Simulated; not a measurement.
**CSO: the effect of functional**

Crystal: CSO.

```xyz
3
Lattice="2.6179 -3.6519 0.0000 2.6179 3.6519 0.0000 -0.9372 0.0000 4.1691" Properties=species:S:1:pos:R:3 pbc="T T T"
S     0.6962    0.0000    4.1628
O     3.6946    0.0000    1.8195
C     2.8061    0.0000    1.0354
```

The cell comes from a database or a generator and needn't be the stable form of this composition.

The cell isn't the ideal one: volume scaled by 1.02.

Alike in all runs:

| Property | Result |
| --- | --- |
| Program | unnamed code |
| Task | single point |
| Potentials or basis | all-electron LAPW, scalar-relativistic |
| Basis error allowed | 0.002 eV/atom |
| k mesh | 7 × 7 × 7 |
| Occupations | fermi-dirac, width 0.05 eV |
| Spin | no spin polarisation |

```tsv
functional	cutoff	gap on the mesh (eV)	pressure (GPa)	largest force (eV/Å)
LDA	779 eV (chosen from the basis error)	?	?	?
PBEsol	776 eV (chosen from the basis error)	4.86	-1.8	1.67
r2SCAN	776 eV (chosen from the basis error)	5.31	-2.9	2.41
```

What does the run with functional LDA give?

gap on the mesh 4.74 eV; pressure -3.3 GPa; largest force 2.13 eV/Å.

Caveats: an odd mesh through Γ misses points on the zone boundary, where band edges often lie; forces of over 1 eV/Å show positions far from the minimum, so gaps and moduli don't describe the material at rest.

Wall times with 3 atoms in the input: PBEsol single point, 2.3 min on 2 threads of Arm Neoverse V1; r2SCAN single point, 2.3 min on 2 threads of Arm Neoverse V2; LDA single point, 2.5 min on 2 threads of Arm Neoverse V2. Each time covers all that its run computed. The hosts were shared, and the program was a development build.
